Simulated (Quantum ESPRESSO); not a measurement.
## CdS (Greenockite) in Quantum ESPRESSO: the effect of exact exchange

Crystal: CdS (Greenockite).

```
Cd S
1.0
     4.15000    0.00000    0.00000
    -2.07500    3.59401    0.00000
     0.00000    0.00000    6.73700
Cd S
2 2
Cartesian
  2.0750 1.1980 3.3685
  0.0000 2.3960 0.0000
  2.0750 1.1980 5.8949
  0.0000 2.3960 2.5264
```

Alike in all runs:

```yaml
Program: Quantum ESPRESSO 7.5
Task: single point
Functional: PBE0
Potentials_or_basis: SG15 PBE 1.2
Cutoff: 952 eV
Density_cutoff: 3810 eV
k_mesh: 2 × 2 × 1
Occupations: fixed
Spin: no spin polarisation
```

Q: One run gave: gap on the mesh 2.21 eV. Which exact exchange did it use?
A. 0.15
B. 0.35
C. 0.05
D. 0.5
E. 0.1

A: A.

```csv
exact exchange,gap on the mesh (eV)
0.05,1.48
0.1,1.85
0.15,2.21
0.25,2.93
0.35,3.65
0.5,4.76
```

Caveats: all runs use coarse meshes; the mesh is coarse for exact exchange, which widens gaps.

Runs at the PBE level aren't shown here.

Cost: 6 timed runs behind this (PBE0 single point; inputs of 4 atoms) took 29 to 45 s of wall time each (median 31 s), on 2 MPI ranks of Arm Neoverse V2. The hosts were shared with other jobs, which can slow a run.
